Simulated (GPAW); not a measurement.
# LaBi (Fm-3m) in GPAW: notebook, part 3 of 4

GPAW 26.7.0. Earlier steps stand in the parts before.

## (4) Equation of state, LDA

Contents of run.py:

```python
import spglib
from ase import Atoms
from ase.eos import EquationOfState
from ase.io import Trajectory, read
from ase.units import GPa
from gpaw import GPAW, PW

atoms = read('LaBi.cif')
cell, positions, numbers = spglib.find_primitive(
    (atoms.cell[:], atoms.get_scaled_positions(), atoms.numbers), symprec=1e-4)
atoms = Atoms(numbers, cell=cell, scaled_positions=positions, pbc=True)

traj = Trajectory('eos.traj', 'w')
volumes, energies = [], []
for x in [0.94, 0.96, 0.98, 1.0, 1.02, 1.04, 1.06]:
    a = atoms.copy()
    a.set_cell(atoms.cell * x**(1 / 3), scale_atoms=True)
    calc = GPAW(mode=PW(800),
                xc='LDA',
                kpts={'size': (6, 6, 6), 'gamma': True},
                occupations={'name': 'fermi-dirac', 'width': 0.05},
                nbands=27,
                convergence={'density': 1e-05, 'energy': 1e-05},
                maxiter=150,
                txt=f'eos-{x:.2f}.txt')
    a.calc = calc
    energies.append(a.get_potential_energy(force_consistent=True))
    volumes.append(a.get_volume())
    p = -a.get_stress()[:3].mean() / GPa
    calc.write(f'eos-{x:.2f}.gpw')
    traj.write(a)
    print(f'{x:.2f} {volumes[-1]:10.4f} A^3 {energies[-1]:14.6f} eV {p:9.3f} GPa', flush=True)

v0, e0, B = EquationOfState(volumes, energies, eos='birchmurnaghan').fit()
print(f'V0 = {v0:.4f} A^3, E0 = {e0:.6f} eV, B0 = {B / GPa:.2f} GPa')
```

Contents of LaBi.cif:

```cif
data_LaBi
_cell_length_a 6.56500000
_cell_length_b 6.56500000
_cell_length_c 6.56500000
_cell_angle_alpha 90.00000000
_cell_angle_beta 90.00000000
_cell_angle_gamma 90.00000000
_space_group_name_H-M_alt 'Fm-3m'
_space_group_name_Hall '-F 4 2 3'
_space_group_IT_number 225
loop_
_space_group_symop_operation_xyz
'x,y,z'
'-x,-y,-z'
'-y,x,z'
'y,-x,-z'
'-x,-y,z'
'x,y,-z'
'y,-x,z'
'-y,x,-z'
'x,-y,-z'
'-x,y,z'
'-y,-x,-z'
'y,x,z'
'-x,y,-z'
'x,-y,z'
'y,x,-z'
'-y,-x,z'
'z,x,y'
'-z,-x,-y'
'z,-y,x'
'-z,y,-x'
'z,-x,-y'
'-z,x,y'
'z,y,-x'
'-z,-y,x'
'-z,x,-y'
'z,-x,y'
'-z,-y,-x'
'z,y,x'
'-z,-x,y'
'z,x,-y'
'-z,y,x'
'z,-y,-x'
'y,z,x'
'-y,-z,-x'
'x,z,-y'
'-x,-z,y'
'-y,z,-x'
'y,-z,x'
'-x,z,y'
'x,-z,-y'
'-y,-z,x'
'y,z,-x'
'-x,-z,-y'
'x,z,y'
'y,-z,-x'
'-y,z,x'
'x,-z,y'
'-x,z,-y'
'x,y+1/2,z+1/2'
'-x,-y+1/2,-z+1/2'
'-y,x+1/2,z+1/2'
[... 62 lines left out ...]
'-z+1/2,-x,-y+1/2'
'z+1/2,-y,x+1/2'
'-z+1/2,y,-x+1/2'
'z+1/2,-x,-y+1/2'
'-z+1/2,x,y+1/2'
'z+1/2,y,-x+1/2'
'-z+1/2,-y,x+1/2'
'-z+1/2,x,-y+1/2'
'z+1/2,-x,y+1/2'
'-z+1/2,-y,-x+1/2'
'z+1/2,y,x+1/2'
'-z+1/2,-x,y+1/2'
'z+1/2,x,-y+1/2'
'-z+1/2,y,x+1/2'
'z+1/2,-y,-x+1/2'
'y+1/2,z,x+1/2'
'-y+1/2,-z,-x+1/2'
'x+1/2,z,-y+1/2'
'-x+1/2,-z,y+1/2'
'-y+1/2,z,-x+1/2'
'y+1/2,-z,x+1/2'
'-x+1/2,z,y+1/2'
'x+1/2,-z,-y+1/2'
'-y+1/2,-z,x+1/2'
'y+1/2,z,-x+1/2'
'-x+1/2,-z,-y+1/2'
'x+1/2,z,y+1/2'
'y+1/2,-z,-x+1/2'
'-y+1/2,z,x+1/2'
'x+1/2,-z,y+1/2'
'-x+1/2,z,-y+1/2'
'x+1/2,y+1/2,z'
'-x+1/2,-y+1/2,-z'
'-y+1/2,x+1/2,z'
'y+1/2,-x+1/2,-z'
'-x+1/2,-y+1/2,z'
'x+1/2,y+1/2,-z'
'y+1/2,-x+1/2,z'
'-y+1/2,x+1/2,-z'
'x+1/2,-y+1/2,-z'
'-x+1/2,y+1/2,z'
'-y+1/2,-x+1/2,-z'
'y+1/2,x+1/2,z'
'-x+1/2,y+1/2,-z'
'x+1/2,-y+1/2,z'
'y+1/2,x+1/2,-z'
'-y+1/2,-x+1/2,z'
'z+1/2,x+1/2,y'
'-z+1/2,-x+1/2,-y'
'z+1/2,-y+1/2,x'
'-z+1/2,y+1/2,-x'
'z+1/2,-x+1/2,-y'
'-z+1/2,x+1/2,y'
'z+1/2,y+1/2,-x'
'-z+1/2,-y+1/2,x'
'-z+1/2,x+1/2,-y'
'z+1/2,-x+1/2,y'
'-z+1/2,-y+1/2,-x'
'z+1/2,y+1/2,x'
'-z+1/2,-x+1/2,y'
'z+1/2,x+1/2,-y'
'-z+1/2,y+1/2,x'
'z+1/2,-y+1/2,-x'
'y+1/2,z+1/2,x'
'-y+1/2,-z+1/2,-x'
'x+1/2,z+1/2,-y'
'-x+1/2,-z+1/2,y'
'-y+1/2,z+1/2,-x'
'y+1/2,-z+1/2,x'
'-x+1/2,z+1/2,y'
'x+1/2,-z+1/2,-y'
'-y+1/2,-z+1/2,x'
'y+1/2,z+1/2,-x'
'-x+1/2,-z+1/2,-y'
'x+1/2,z+1/2,y'
'y+1/2,-z+1/2,-x'
'-y+1/2,z+1/2,x'
'x+1/2,-z+1/2,y'
'-x+1/2,z+1/2,-y'
loop_
_atom_site_label
_atom_site_type_symbol
_atom_site_symmetry_multiplicity
_atom_site_Wyckoff_symbol
_atom_site_fract_x
_atom_site_fract_y
_atom_site_fract_z
_atom_site_occupancy
Bi1 Bi 4 b 0.5000000000 0.0000000000 0.0000000000 1
La1 La 4 a 0.0000000000 0.0000000000 0.0000000000 1
```

Potentials or basis: the program's PAW data sets (release 1.2.1) made for this functional, pw.

The run is started by

```console
$ OMP_NUM_THREADS=1 python run.py
```

The program printed:

```text
__  _  _
 | _ |_)|_||  |
 |__||  | ||/\| - 26.7.0

Input parameters:
  mode=PW(ecut=800.0),
  convergence={'density': 1e-05, 'energy': 1e-05},
  kpts=MonkhorstPack(size=(6, 6, 6), gamma=True),
  maxiter=150,
  nbands=27,
  occupations=Occupations(name='fermi-dirac', width=0.05),
  xc=XC(name='LDA')

Diagonalizing LCAO Hamiltonian
Converting LCAO to pw mode

                 Bi

       La

Atoms  # Å, Bohr magnetons
|   | symbol |        x |        y |        z |    initial magnetic moments |
|---|--------|----------|----------|----------|-----------------------------|
| 0 |     Bi | 3.215491 | 3.215491 | 3.215491 | ( 0.0000,  0.0000,  0.0000) |
| 1 |     La | 0.000000 | 0.000000 | 0.000000 | ( 0.0000,  0.0000,  0.0000) |

Unit cell  # Å
| periodic |        x |        y |        z |  lengths |    angles |
|----------|----------|----------|----------|----------|-----------|
|      yes | 0.000000 | 3.215491 | 3.215491 | 4.547392 | 60.000000 |
|      yes | 3.215491 | 0.000000 | 3.215491 | 4.547392 | 60.000000 |
|      yes | 3.215491 | 3.215491 | 0.000000 | 4.547392 | 60.000000 |

Number of symmetries: 48
Symmetry operations  # r_c * U_cc + t_c -> r_c
|    | kind |            matrix            |
|----|------|------------------------------|
|  0 |  σ   |  1, 0, 0,  1, 0,-1,  1,-1, 0 |
|  1 |  C2  |  1, 0, 0,  1,-1, 0,  1, 0,-1 |
|  2 |  E   |  1, 0, 0,  0, 1, 0,  0, 0, 1 |
|  3 |  σ   |  1, 0, 0,  0, 0, 1,  0, 1, 0 |
|  4 |  C4  |  1, 0,-1,  1, 0, 0,  1,-1, 0 |
|  5 |  S6  |  1, 0,-1,  1,-1, 0,  1, 0, 0 |
|  6 |  σ   |  1, 0,-1,  0, 1,-1,  0, 0,-1 |
|  7 |  C3  |  1, 0,-1,  0, 0,-1,  0, 1,-1 |
|  8 |  S6  |  1,-1, 0,  1, 0, 0,  1, 0,-1 |
|  9 |  C4  |  1,-1, 0,  1, 0,-1,  1, 0, 0 |
| 10 |  C3  |  1,-1, 0,  0,-1, 1,  0,-1, 0 |
| 11 |  σ   |  1,-1, 0,  0,-1, 0,  0,-1, 1 |
| 12 |  σ   |  0, 1, 0,  1, 0, 0,  0, 0, 1 |
| 13 |  C4  |  0, 1, 0,  0, 1,-1, -1, 1, 0 |
| 14 |  C3  |  0, 1, 0,  0, 0, 1,  1, 0, 0 |
| 15 |  S6  |  0, 1, 0, -1, 1, 0,  0, 1,-1 |
| 16 |  C2  |  0, 1,-1,  1, 0,-1,  0, 0,-1 |
| 17 |  σ   |  0, 1,-1,  0, 1, 0, -1, 1, 0 |
| 18 |  S4  |  0, 1,-1,  0, 0,-1,  1, 0,-1 |
| 19 |  C4  |  0, 1,-1, -1, 1, 0,  0, 1, 0 |
| 20 |  C3  |  0, 0, 1,  1, 0, 0,  0, 1, 0 |
| 21 |  σ   |  0, 0, 1,  0, 1, 0,  1, 0, 0 |
| 22 |  S6  |  0, 0, 1,  0,-1, 1, -1, 0, 1 |
| 23 |  C4  |  0, 0, 1, -1, 0, 1,  0,-1, 1 |
| 24 |  S4  |  0, 0,-1,  1, 0,-1,  0, 1,-1 |
| 25 |  C3  |  0, 0,-1,  0, 1,-1,  1, 0,-1 |
| 26 |  C2  |  0, 0,-1,  0,-1, 0, -1, 0, 0 |
| 27 |  S6  |  0, 0,-1, -1, 0, 0,  0,-1, 0 |
| 28 |  S4  |  0,-1, 1,  1,-1, 0,  0,-1, 0 |
| 29 |  C4  |  0,-1, 1,  0, 0, 1, -1, 0, 1 |
| 30 |  C2  |  0,-1, 1,  0,-1, 0,  1,-1, 0 |
| 31 |  σ   |  0,-1, 1, -1, 0, 1,  0, 0, 1 |
[... 86 lines left out ...]

    Using partial waves for Bi as LCAO basis

  La:
    name:    Lanthanum
    Z:       57.0
    valence: 11
    core:    46
    charge:  0.0  # [|e|]
    compensation charges:
      type: gauss
      rc: 0.35  # [Å]
      lmax: 2
    cutoffs:
      filter: 1.17  # [Å]
      core: 2.19  # [Å]
    projectors
    | kind |    occ | energy [eV] | rcut [Å] |
    |------|--------|-------------|----------|
    |   5s |  2.000 |     -39.071 |    1.164 |
    |   6s |  2.000 |      -3.813 |    1.164 |
    |   5p |  6.000 |     -22.478 |    1.164 |
    |   6p |  0.000 |      -1.412 |    1.164 |
    |   5d |  1.000 |      -3.204 |    1.164 |
    |   4f |  0.000 |      -4.581 |    1.164 |
    |    d |        |      24.008 |    1.164 |
    |    f |        |      22.631 |    1.164 |

    Using partial waves for La as LCAO basis

Reference energy: -815476.970586  # eV

eigensolver:
  PPCG
  Converge bands: occupied
  niter=2

density mixing:
  MSR1-Mixer
  Pratt-step length: 0.05
  Maximum mixing coefficient: 0.75
  Old densities: 10
  SVD Regularization: 0.005
  Good broyden scale: 1.0
  Trust region scale: 1.0
  Backstep threshold: 4.0
  History deletion threshold: 6.0
  Fourier metric: weight=20.0, sigma=0.015

occupation numbers:
  Fermi-Dirac:
    width: 0.0500  # eV

poisson solver:
  ecut: 6400.0  # eV

xc functional:
  name: None

convergence criteria:
[... 6 lines left out ...]
|iter     | |      energy | eigst |  dens |
|---------|-|-------------|-------|-------|
|iter:   1| |  -13.072931 | -0.37 |       |
|iter:   2| |  -13.051796 | -2.92 | -1.34 |
|iter:   3| |  -12.964663 | -2.45 | -1.37 |
|iter:   4| |  -12.969842 | -3.48 | -2.03 |
|iter:   5| |  -12.971510 | -3.82 | -2.43 |
|iter:   6| |  -12.971813 | -4.64 | -2.99 |
|iter:   7| |  -12.971821 | -5.98 | -4.01 |
|iter:   8| |  -12.971823c| -6.57 | -4.45 |
|iter:   9| |  -12.971822c| -7.68c| -5.06c|

Converged in 9 steps
Energy contributions relative to reference atoms: (reference = -815476.970586)

Energy contributions:
  Kinetic:          31.417229
  Coulomb:         -26.680005
  Zero:             -1.809666
  External:          0.000000
  Xc:              -15.896476
  Entropy:          -0.005809
  Spinorbit:         0.000000
  ----------------------------
  Free energy:     -12.974727
  Extrapolated:    -12.971822

dipole moment: (-40.956886, -40.956886, -40.956886)  # |e|*Ang

Fermi level: 8.063
Eigenvalues  # (at kpt = [0.000, 0.000, 0.000])
| band index |      eig [eV] | occ [0-2] |
|------------|---------------|-----------|
|          0 |       -24.381 |     2.000 |
|        ... |               |           |
|          2 |       -13.660 |     2.000 |
|          3 |       -13.611 |     2.000 |
|          4 |       -13.611 |     2.000 |
|          5 |       -13.611 |     2.000 |
|          6 |        -7.974 |     2.000 |
|          7 |        -7.974 |     2.000 |
[... 8 lines left out ...]
|         16 |        10.041 |     0.000 |
|         17 |        10.308 |     0.000 |
|        ... |               |           |
|         26 |        14.937 |     0.000 |

No gap
No difference between direct/indirect transitions

Stress tensor  # eV/Ang^3
|         x |         y |         z |
|-----------|-----------|-----------|
| -0.012931 |  0.000000 |  0.000000 |
|  0.000000 | -0.012931 |  0.000000 |
|  0.000000 |  0.000000 | -0.012931 |

# Writing to eos-0.94.gpw (mode='')
```

Wall time 1.7 min (1 thread of INTEL XEON PLATINUM 8581C at 2.30GHz (Emerald Rapids), shared host); peak memory 0.56 GiB.

Results:

```
Equilibrium volume                      : 34.41 Å³/atom
Bulk modulus                            : 56 GPa
Pressure derivative of the bulk modulus : 4.1
```

Energy against volume, from the lowest point:
| volume (Å³/atom) | energy (meV/atom) |
| --- | --- |
| 33.246 | 7.04 |
| 33.954 | 0.79 |
| 34.661 | 0.00 |
| 35.368 | 4.15 |
| 36.076 | 12.74 |
| 36.783 | 25.32 |
| 37.490 | 41.49 |

Caveat: one-centre terms of the f shell are cut off; spin-orbit coupling is left out, which moves the levels of the heavy elements.

(Continued in part 4 of 4.)
